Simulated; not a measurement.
# AlFe₃ (Fm-3m): spiral energies by the generalised Bloch theorem

The source of the geometry is a structure from the Materials Project; atoms and cell stay fixed.

Functional, mesh and filling: PBE, 8×8×8 k mesh, Fermi–Dirac smearing of 0.05 eV. PAW means the program on its default frozen-core files. Site moments are integrated in spheres about the atoms.

The first input and its command:

```yaml
crystal:
  lattice:
    - [0.0, 2.8871421494, 2.8871421494]
    - [2.8871421494, 0.0, 2.8871421494]
    - [2.8871421494, 2.8871421494, 0.0]
  atoms:
    - { symbol: Al, position: [0.0, 0.0, 0.0] }
    - { symbol: Fe, position: [0.5, 0.5, 0.5], spin: 2.4, spin_axis: [1.0, 0.0, 0.0] }
    - { symbol: Fe, position: [0.25, 0.25, 0.25], spin: 2.0, spin_axis: [1.0, 0.0, 0.0] }
    - { symbol: Fe, position: [0.75, 0.75, 0.75], spin: 2.0, spin_axis: [1.0, 0.0, 0.0] }
magnetization:
  noncollinear: true
  spin_spiral: { q: [0.0, 0.0, 0.0] }
kpoints:
  mp_grid: { grid: [8, 8, 8] }
scf:
  occupations: { method: fermi_dirac, width: 0.05 }
  lower_state_search: "off"
hamiltonian:
  xc: pbe
  pseudopotentials: { kind: paw }
output:
  eigenvalues: false
```

Command: `dft run input.yaml --threads 2 --pin off --max-ram 6144MiB --backend cpu --events-out ev --progress --plain --runs-dir out`

The input for «spiral at 1 of the way from Γ to L» by PAW differs from it in these lines, output keys apart:

```diff
-  spin_spiral: { q: [0.0, 0.0, 0.0] }
+  spin_spiral: { q: [0.5, 0.5, 0.5] }
```

Flat spirals without spin–orbit coupling: moments start in the xy plane and turn about z by q·R from cell to cell, and their directions inside a cell are free. q runs from Γ to L = (0.500, 0.500, 0.500) in reciprocal cell vectors. Energies count from each method's run at q = 0. Each q is a vector of the k mesh, and the mesh is shifted by q/2 where needed, so that both spin components are sampled on the same points as at q = 0. In the program a GGA is taken by the program's default for non-collinear spins.

| fraction of Γ–L | q (1/Å) | ΔF PAW (meV/cell) | largest moment, PAW (μB) |
| --- | --- | --- | --- |
| 0.000 | 0.000 | 0.0 | 2.42 |
| 0.250 | 0.236 | +11.1 | 2.41 |
| 0.500 | 0.471 | ? | 2.41 |
| 0.750 | 0.707 | +132.0 | 2.41 |
| 1.000 | 0.942 | ? | 2.41 |

Problem. What belongs in the row "1.000", column "ΔF PAW (meV/cell)"?

Solution. +172.9.

Problem. Fill in "ΔF PAW (meV/cell)" for the row "0.500".

Solution. +66.5.

q = 0 is the lowest point of the line, so the state at q = 0 is stable against these spirals.

The runs typed with the search for lower states off end where their start leads. The magnetic state is the one that this cell and start allow. It needn't be the compound's measured order, which may need a larger cell or be absent. Left out because it didn't converge or finish: PAW, spiral at 0 of the way from Γ to L, locally collinear functional.

Cost: 5 timed runs behind this (inputs of 4 atoms) took 15 to 77 s of wall time each (median 43 s), on 2 threads of Intel Xeon Platinum 8488C (Sapphire Rapids). The hosts were shared, so the times are rough. The program was a development build.
